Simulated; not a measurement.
## BaS: changes ranked by their effect on the pressure

```
CELL_PARAMETERS angstrom
0.00000 3.19375 3.19375
3.19375 0.00000 3.19375
3.19375 3.19375 0.00000
ATOMIC_POSITIONS crystal
Ba 0.00000 0.00000 0.00000
S 0.50000 0.50000 0.50000
```

Atom numbers follow the list: Ba1, S2.

The cell is COD entry 9008600, as deposited and not checked against the literature; nothing was relaxed.

The calculation used DFT, PBE, all-electron LAPW, scalar-relativistic.

The runs use a Γ-centred 7×7×7 k mesh, Fermi–Dirac smearing of 0.01 eV, basis error target 0.25 meV/atom, no spin polarisation.

Spin–orbit coupling is off unless a change turns it on.

In this reference run the pressure is 0.8 GPa (positive in compression). Each change below is made alone, on the same k mesh, with fractional coordinates held unless an atom is moved; x, y and z are the Cartesian axes.

Question: One change shifts the pressure by +1.5 GPa. Which?
A. volume scaled by 0.97
B. functional pbesol
C. x and y strained by +4 %, z held
D. volume scaled by 1.03
E. functional r2scan
F. no relativity

Answer: A. The others give: functional r2scan, 0.0 GPa; no relativity, +0.3 GPa; functional pbesol, -2.0 GPa; volume scaled by 1.03, -1.3 GPa; x and y strained by +4 %, z held, -2.9 GPa.

Cost: 7 timed runs behind this (inputs of 2 atoms) needed 3 to 15 s of wall time each (median 5.8 s), on one thread of various AMD EPYC and Arm Neoverse processors. Launch command: `dft run input.yaml --threads 1 --pin off --max-ram 2048MiB --backend cpu --events-out ev --progress --plain --runs-dir out`. The hosts were shared, and the program was a development build.
